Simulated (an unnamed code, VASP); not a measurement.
GeSe: VASP beside the unnamed code

Contents of INCAR:

```
PREC = Accurate
ENCUT = 600
EDIFF = 1E-6
ISMEAR = 0
SIGMA = 0.01
LREAL = False
LASPH = True
NELM = 100
ALGO = Normal
ISIF = 3
LWAVE = False
LCHARG = False
IBRION = 2
NSW = 100
EDIFFG = -0.005
```

File KPOINTS:

```
Automatic mesh
0
Gamma
  12 12 12
```

Contents of POSCAR:

```
GeSe
1.0
    0.0000000000      2.8084536552      2.8084536552
    2.8084536552      0.0000000000      2.8084536552
    2.8084536552      2.8084536552      0.0000000000
Ge Se
1 1
Direct
    0.0000000000      0.0000000000      0.0000000000
    0.5000000000      0.5000000000      0.5000000000
```

Input for the unnamed code:

```yaml
crystal:
  lattice:
    - [0.0, 2.8084536552, 2.8084536552]
    - [2.8084536552, 0.0, 2.8084536552]
    - [2.8084536552, 2.8084536552, 0.0]
  atoms:
    - { symbol: Ge, position: [0.0, 0.0, 0.0] }
    - { symbol: Se, position: [0.5, 0.5, 0.5] }
basis:
  ecutwfc: 420
kpoints:
  mp_grid: { grid: [12, 12, 12] }
hamiltonian:
  xc: lda
scf:
  occupations: { method: gaussian, width: 0.01 }
output:
  forces: true
  stress: true
  eigenvalues: true
relax:
  adjacent_minimum: "off"
  f_tol: 0.005
  max_steps: 80
  cell: { stress_tol: 0.05 }
```

Measurements of this composition are mostly on another form, of space group No. 62.

Alike in both runs: task relaxation of cell and atoms; functional LDA; k mesh 12 × 12 × 12; occupations gaussian, width 0.01 eV; no spin polarisation.

```csv
,VASP,unnamed code
version,VASP 6.6.1,unnamed code
potentials or method,"VASP PAW LDA potentials, release 64 (Ge_d, Se)","scalar-relativistic, plane waves, PAW"
plane-wave cutoff (eV),600,420
valence electrons in the cell,20,30
```

```csv
,VASP,unnamed code,unnamed code less VASP
"gap on the k mesh at the Fermi level, each at its own relaxed structure (eV)",0.34,0.34,-0.003
relaxed volume (Å³/atom),21.03,20.99,-0.049
relaxed cell length with the largest relative difference (Å),3.904,3.901,-0.0030
energy change over the relaxation (meV/atom),-12,-13,-1.1
```

The two sets of potentials don't hold the same shells in valence.

A k mesh can miss the band edges.

Time and hardware:

- unnamed code: 17 s of wall time on 1 thread of an Arm Neoverse V1, started by `dft run input.yaml --threads 1 --pin off --max-ram 3072MiB --backend cpu --events-out ev --progress --plain --runs-dir out`.

Each run was timed once on a host shared with other jobs, which can slow it. The unnamed code's time covers its whole relaxation, of 5 steps. The unnamed code was a development build. These times show the scale of the cost.
